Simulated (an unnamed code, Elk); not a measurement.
**PaO2: Kohn–Sham core eigenvalues**

```xyz
3
Lattice="0.0000 2.7525 2.7525 2.7525 0.0000 2.7525 2.7525 2.7525 0.0000" Properties=species:S:1:pos:R:3 pbc="T T T"
Pa    0.0000    0.0000    0.0000
O     1.3762    1.3762    1.3762
O     4.1288    4.1288    4.1288
```

Atoms are numbered in the order listed.

The geometry is COD entry 9009026, unchecked; take it as a test cell.

Semilocal functionals without a Hubbard term describe localised f shells poorly; where the shell is localised, the real material differs.

The calculation used DFT, PBE, all-electron APW+lo, Dirac cores, scalar-relativistic bands in Elk 11.2.3 with local patches.

Sampling and basis: a Γ-centred 8×8×8 k mesh, Fermi–Dirac smearing of 0.0136 eV, R·Kmax = 8 on the mean sphere radius, lmax = 10, no spin polarisation; the unnamed code's LAPW agrees with Elk's plain run of this crystal in finding no gap (where the two part, Elk's levels and gaps are left out).

Levels are Kohn–Sham eigenvalues in eV below the Fermi level. Cores are solved by the Dirac equation on point nuclei, without Breit or QED terms; the bands are scalar-relativistic. These are initial-state values: measured binding energies are usually larger (except deep s levels of the heaviest atoms), while splittings and shifts carry over better.

Pa1 (sphere radius 2.58 bohr, 87.55 e inside): 1s 112793.2, 2s 20975.7, 2p1/2 20213.4, 2p3/2 16585.8, 3s 5273.3, 3p1/2 4928.2, 3p3/2 4094.8, 3d3/2 3548.4, 3d5/2 3378.4, 4s 1332.59, 4p1/2 1177.86, 4p3/2 961.81, 4d3/2 715.39, 4d5/2 675.57, 4f5/2 352.10, 4f7/2 341.83, 5s 292.25, 5p1/2 232.84, 5p3/2 182.48, 5d3/2 95.66, 5d5/2 88.19

List the core levels of O2.

1s 507.64.

Wall times with 3 atoms in the input: unnamed code, 16 s, on one thread (processor not recorded). The unnamed code was a development build.
